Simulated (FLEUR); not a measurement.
CrB2:

```xyz
3
Lattice="2.9700 0.0000 0.0000 -1.4850 2.5721 0.0000 0.0000 0.0000 3.0700" Properties=species:S:1:pos:R:3 pbc="T T T"
Cr    0.0000    0.0000    0.0000
B     1.4850    0.8574    1.5350
B     0.0000    1.7147    1.5350
```

Base run:

```yaml
Program: FLEUR MaX-R8.1 (later development tree)
Functional: PBEsol
Potentials_or_basis: all-electron
Basis: FLAPW
Kmax: 4.83 1/bohr
k_mesh: 8 × 8 × 7
Occupations: fermi-dirac, width 0.05 eV
Spin: collinear spin, ferromagnetic start
Starting_moments: "[3.001, 0.0, 0.0] μB"
Hubbard_terms: Cr d U = 5 eV
```

Its results: band gap on the k mesh none (metal or under the smearing width); net moment 2.66 μB per cell; site moments Cr +2.90; B -0.09 μB.

Question: The run is repeated on the same cell with these changes: hubbard terms from Cr d U = 5 eV to Cr d U = 1 eV. What comes out?

Answer: Band gap on the k mesh none (metal or under the smearing width); net moment 1.91 μB per cell; site moments Cr +2.00; B -0.03 μB.

Caveats: a cell with one magnetic atom can't hold antiferromagnetic order, which such compounds often take; the U is typed as a test and isn't derived for this compound.

Of two timed runs behind this (PBEsol+U single point; inputs of 3 atoms), the shorter needed 99 s of wall time and the longer 1.8 min, on one thread of Arm Neoverse V1 or Arm Neoverse V2. Launch command: `inpgen -f crystal.txt -profile fastHighL; fleur_MPI`. The hosts were shared with other jobs.
